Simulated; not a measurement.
Input and command of a plane-wave DFT calculation:

```yaml
crystal:
  lattice:
    - [-1.7560726154, 1.7560726154, 6.1960578546]
    - [1.7560726154, -1.7560726154, 6.1960578546]
    - [1.7560726154, 1.7560726154, -6.1960578546]
  atoms:
    - { symbol: Bi, position: [0.3643831086, 0.3643831086, 0.0] }
    - { symbol: Bi, position: [0.6356168914, 0.6356168914, 0.0] }
    - { symbol: Pd, position: [0.0, 0.0, 0.0] }
basis:
  ecutwfc: 420
kpoints:
  mp_grid: { grid: [22, 22, 22] }
hamiltonian:
  xc: pbe
scf:
  occupations: { method: gaussian, width: 0.15 }
output:
  forces: true
  stress: true
  eigenvalues: true
```

```bash
dft run input.yaml --threads 1 --pin off --max-ram 2560MiB --backend cpu --events-out ev --progress --plain --runs-dir out
```

Processor: Arm Neoverse V1, 1 thread, on a host shared with other jobs.

Problem. Estimate time, memory and problem size.

Solution. About 80 s on 1 thread of Arm Neoverse V1, on a shared host, peak memory 1.4 GiB. It solves 29 bands at 834 k points (the mesh reduced by the symmetry that the task leaves, which can be less than the crystal's) with about 1485 plane waves, in 7 SCF iterations.
